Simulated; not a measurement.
**CrAgS2 under changes of volume**

One of the cells (18.080 Å³/atom); the others are scaled copies at fixed shape and fractional positions:

```xyz
4
Lattice="1.7487 1.0096 6.8270 -1.7487 1.0096 6.8270 0.0000 -2.0192 6.8270" Properties=species:S:1:pos:R:3 pbc="T T T"
Ag    0.0000    0.0000   17.2860
Cr    0.0000    0.0000    0.0000
S     0.0000    0.0000    5.4459
S     0.0000    0.0000   14.9245
```

| Property | Result |
| --- | --- |
| Program | unnamed code |
| Functional | LDA |
| Potentials or basis | built-in PAW |
| Cutoff | 420 eV (not typed: the program's choice for these potentials) |
| k mesh | 9 × 9 × 9 |
| Occupations | fermi-dirac, width 0.05 eV |
| Spin | collinear spin, ferromagnetic start |
| Starting moments | [0.0, 3.0, 0.0, 0.0] μB |

```csv
volume (Å³/atom),energy over the lowest point (meV/atom),pressure (GPa),gap on the mesh (eV),largest force (eV/Å)
16.995,0.00,-1.6,0.19,0.560
17.357,5.75,-3.6,0.27,0.539
17.718,15.95,-5.5,0.36,0.590
18.080,30.10,-7.1,0.43,0.637
18.441,47.74,-8.5,0.51,0.682
18.803,?,?,?,?
19.164,91.92,-10.9,0.57,0.762
```

What does the run at 18.803 Å³/atom give?

Energy over the lowest point 68.47 meV/atom; pressure -9.8 GPa; gap on the mesh 0.58 eV; largest force 0.723 eV/Å.

Worked out: A Birch-Murnaghan fit of order 3 (a polynomial in V^(-2/3)) to the other rows has its minimum at 16.77 Å³/atom, just outside them, with B0 = V·E''(V) = 112 GPa and B' = 4.7 at fixed shape and positions, which overstates the stiffness. It gives 68.49 meV/atom at 18.803 Å³/atom, against the run's 68.47, and -dE/dV = -9.8 GPa, against -9.8. A parabola through the other rows of the gap, of slope 2.13 eV per unit of ln V there, gives 0.54 eV, against the run's 0.58.

Energies are extrapolated to zero smearing.

Caveats: odd divisions of the mesh miss points on the zone boundary, where band edges often lie, so the gap on the mesh can be too wide; a cell with one magnetic atom can't hold antiferromagnetic order, which such compounds often take; the PAW data sets come from PBE, with cores solved anew for the run's functional, which leaves a small shift of forces and pressure.

A mesh can miss the band edges. Spin-orbit coupling on Ag is left out.

Cost: 7 timed runs behind this (LDA single point; inputs of 4 atoms) needed 22 to 38 s of wall time each (median 28 s), on one thread of Intel Xeon at 2.3 GHz. Launch command: `dft run input.yaml --threads 1 --pin off --max-ram 3584MiB --backend cpu --events-out ev --progress --plain --runs-dir out`. The hosts were shared, and the program was a development build.
